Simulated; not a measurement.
(001) slab cut from the bulk of Ca2Sb, I4mm (No. 107); the slab's formula is Ca2Sb:

```yaml
crystal:
  lattice:
    - [4.77732, 0.00000, 0.00000]
    - [0.00000, 4.77732, 0.00000]
    - [0.00000, 0.00000, 29.23741]
  atoms:
    - { symbol: Ca, position: [0.00000, 0.00000, 0.25652] }
    - { symbol: Sb, position: [0.50000, 0.50000, 0.27920] }
    - { symbol: Ca, position: [0.00000, 0.50000, 0.35687] }
    - { symbol: Ca, position: [0.50000, 0.00000, 0.35687] }
    - { symbol: Sb, position: [0.50000, 0.50000, 0.43450] }
    - { symbol: Ca, position: [0.00000, 0.00000, 0.45715] }
    - { symbol: Ca, position: [0.50000, 0.50000, 0.54285] }
    - { symbol: Sb, position: [0.00000, 0.00000, 0.56553] }
    - { symbol: Ca, position: [0.50000, 0.00000, 0.64320] }
    - { symbol: Ca, position: [0.00000, 0.50000, 0.64320] }
    - { symbol: Sb, position: [0.00000, 0.00000, 0.72083] }
    - { symbol: Ca, position: [0.50000, 0.50000, 0.74348] }
```

Theory: DFT PBE, scalar-relativistic, plane waves, PAW. Settings: cutoff 420 eV, Γ-centred mesh 7×7×1 on the computed 12-atom cell, Gaussian smearing of 0.10 eV; no spin polarisation. The cell repeats along c with a dipole correction in the vacuum.

(1) What forces act on the atoms?

## Answers

(1)
| atom | Fx (eV/Å) | Fy (eV/Å) | Fz (eV/Å) |
| --- | --- | --- | --- |
| Ca1 | 0.000 | 0.000 | 0.428 |
| Sb2 | 0.000 | 0.000 | -0.342 |
| Ca3 | 0.000 | 0.000 | -0.079 |
| Ca4 | 0.000 | 0.000 | -0.079 |
| Sb5 | 0.000 | 0.000 | 0.041 |
| Ca6 | 0.000 | 0.000 | 0.027 |
| Ca7 | 0.000 | 0.000 | -0.022 |
| Sb8 | 0.000 | 0.000 | -0.040 |
| Ca9 | 0.000 | 0.000 | 0.074 |
| Ca10 | 0.000 | 0.000 | 0.074 |
| Sb11 | 0.000 | 0.000 | 0.343 |
| Ca12 | 0.000 | 0.000 | -0.425 |

Wall-clock times: PBE single point (12 atoms), 62 s on one thread (processor not recorded); PBE cell relaxation (6 atoms), 2 min on one thread of Intel Xeon 6975P-C (Granite Rapids). Launch command of the longer: `dft run input.yaml --threads 1 --pin off --max-ram 2560MiB --backend cpu --events-out ev --progress --plain --runs-dir out`. Each time covers all that its run computed. Some hosts were shared, so the times are rough. The program was a development build.
